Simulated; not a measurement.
# NiH2O2 (P-3m1): exact exchange against the cheap answer

One table from this session's results is given with a row withheld; the runs are named, their logs left out.

Computed with an electronic-structure code (DFT at several levels, plane waves, PAW, unless a step's input says otherwise).

2 further runs of the same task are left out: 2 set aside as unsound or not needed. Runs told in other sessions of the task aren't counted.

## The system as given

It takes space group P-3m1 (No. 164, trigonal). Conventional cell: a = 3.162 Å, b = 3.162 Å, c = 4.504 Å, α = 90.00°, β = 90.00°, γ = 120.00°. Around Ni (site symmetry -3m) lie 6 O at 2.09 Å. H (site symmetry 3m) is surrounded by 1 O at 0.97 Å. O (site symmetry 3m) is surrounded by 1 H at 0.97 Å.

Coordinates:

```cif
data_structure
_symmetry_space_group_name_H-M 'P 1'
_symmetry_Int_Tables_number 1
_cell_length_a 3.1621
_cell_length_b 3.1621
_cell_length_c 4.5038
_cell_angle_alpha 90.000
_cell_angle_beta 90.000
_cell_angle_gamma 120.000
_cell_volume 39.00
loop_
_atom_site_label
_atom_site_type_symbol
_atom_site_fract_x
_atom_site_fract_y
_atom_site_fract_z
_atom_site_occupancy
Ni1 Ni 0.00000 0.00000 0.00000 1
H1 H 0.33333 0.66667 0.44245 1
H2 H 0.66667 0.33333 0.55755 1
O1 O 0.33333 0.66667 0.22687 1
O2 O 0.66667 0.33333 0.77313 1
```

An earlier run on this cell at PBE+U (U_eff = 6.2 eV on Ni 3d) gave 3.27 GPa at 7.800 Å³/atom (8×8×6 mesh), gap on the mesh 3.20 eV, spin moments in the atoms' spheres Ni 1.73 μB. The cell is compressed at this level.

All runs below keep this geometry.

Levels to run, all on a 4×4×4 mesh: PBE with U = 6.2 eV on Ni 3d; PBE; PBE0 + D4; B3LYP; HSE06 form (fraction 0.15). Hardware: 4 threads of Arm Neoverse V2, shared host.

Set-up of the first run:

The input, input.yaml:

```yaml
crystal:
  lattice:
    - [3.1620852944, 1.0e-10, 0.0]
    - [-1.5810426473, 2.7384461938, 0.0]
    - [0.0, 0.0, 4.5037761019]
  atoms:
    - { symbol: Ni, position: [0.0, 0.0, 0.0], spin: 1.91 }
    - { symbol: H, position: [0.3333333333, 0.6666666667, 0.4424462207] }
    - { symbol: H, position: [0.6666666667, 0.3333333333, 0.5575537793] }
    - { symbol: O, position: [0.3333333333, 0.6666666667, 0.2268731198] }
    - { symbol: O, position: [0.6666666667, 0.3333333333, 0.7731268802] }
basis:
  ecutwfc: 420
  ecutrho_ratio: 4
kpoints:
  mp_grid: { grid: [4, 4, 4] }
hamiltonian:
  xc: pbe
  hubbard: { sites: [{ species: Ni, l: d, u_eff: 6.2 }] }
scf:
  occupations: { method: gaussian, width: 0.05 }
  lower_state_search: "off"
output:
  forces: true
  stress: true
  eigenvalues: true
  populations: true
  hubbard: { sites: [{ species: Ni, l: d }] }
  write_density: true
  write_potential: true
  elf: true
  volumetric_format: npy
magnetization:
  spin_polarized: true
checkpoint:
  read: start.run
  write: ck
  compress: false
  write_wavefunctions: false
  write_every: 100000
```

The run starts from a saved state of the same cell, the folder start.run.

The run is started by

```bash
$ dft run input.yaml --threads 4 --pin off --max-ram 8192MiB --backend cpu --events-out ev --progress --plain --runs-dir out
```

Steps of the session up to this table: PBE with U = 6.2 eV on Ni 3d; PBE; PBE0 + D4; B3LYP; HSE06 form (fraction 0.15).

One of the session's tables, all rows but one given; the rest of the session is left out.

```
                       level  gap on the mesh (eV)  largest spin moment (μB)
PBE with U = 6.2 eV on Ni 3d                  3.20                      1.73
                         PBE                     ?                         ?
                   PBE0 + D4                  5.36                      1.74
                       B3LYP                  4.86                      1.71
  HSE06 form (fraction 0.15)                  3.54                      1.69
```

**Question.** Estimate the row for PBE.

As computed: gap on the mesh (eV): 1.27; largest spin moment (μB): 1.60. In the column «gap on the mesh (eV)» it is the lowest.

To keep in mind: Gaps are over this coarse mesh alone, and total energies of different levels can't be compared. The program warned that the SCF threshold is loose for the stress of this hybrid run. Warnings in the runs' records: stability check not made, stress exchange threshold loose, stress scf threshold loose.

Cost: 6 timed runs behind this (inputs of 5 atoms) needed 1.1 to 14 s of wall time each (median 13 s), on 4 threads of Arm Neoverse V2. Of these: PBE+U single point, 1.1 s; PBE single point, 1.2 s; PBE+U fixed-volume relaxation, 13 s; B3LYP single point, 14 s. Each time covers all that its run computed. The machines were shared, and the program was a development build.
